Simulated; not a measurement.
## YSb: from pressures at one cell to lattice constants

```yaml
crystal:
  lattice:
    - [0.00000, 3.10579, 3.10579]
    - [3.10579, 0.00000, 3.10579]
    - [3.10579, 3.10579, 0.00000]
  atoms:
    - { symbol: Y, position: [0.50000, 0.50000, 0.50000] }
    - { symbol: Sb, position: [0.00000, 0.00000, 0.00000] }
```

Structure from Materials Project entry mp-215 (possibly hypothetical), not relaxed further.

Spin–orbit coupling is left out, though it moves levels of the heavy atoms by tenths of an eV or more.

All-electron LAPW, scalar-relativistic.

Numerical set-up: a Γ-centred 10×10×10 k mesh, Fermi–Dirac smearing of 0.05 eV, basis error target 0.25 meV/atom, no spin polarisation.

With PBE, a Birch–Murnaghan fit over five volumes gives V0 = 29.85 Å³/atom, B0 = 59.8 GPa and B0′ = 4.04. At the listed cell (29.96 Å³/atom) the functionals give these pressures:

```json
{"functional": "PBE", "P (GPa)": "-0.21"}
{"functional": "LDA", "P (GPa)": "-4.45"}
{"functional": "PBEsol", "P (GPa)": "-2.75"}
{"functional": "r²SCAN", "P (GPa)": "-0.05"}
```

Task: Taking the stiffness at this cell, B = B0 + B0′P = 59.0 GPa, to hold for all functionals, estimate each one's zero-pressure volume for this shape.

Result: Murnaghan's form from the cell, V0 = V (1 − B0′P/B)^(−1/B0′), gives LDA 28.05, PBEsol 28.70, r²SCAN 29.93 Å³/atom, against 29.85 for PBE; in length, LDA -2.1 %, PBEsol -1.3 %, r²SCAN +0.1 % from PBE. Each functional's own stiffness differs, by 20 to 30 % at times, and the shifts of volume are uncertain by as much.

Task: A second LDA run at V/V(cell) = 0.96 gives -2.17 GPa. Use both LDA points to improve its estimate.

Result: The mean modulus over that step is −ΔP/Δln V = 56 GPa. A Murnaghan curve with the same B0′ through both points has B0 = 69 GPa and V0 = 27.81 Å³/atom, which replaces the first estimate of 28.05.

Run times: 9 timed runs behind this (inputs of 2 atoms) needed 15 to 36 s of wall time each (median 16 s), on one thread (processor not recorded). The program was a development build.
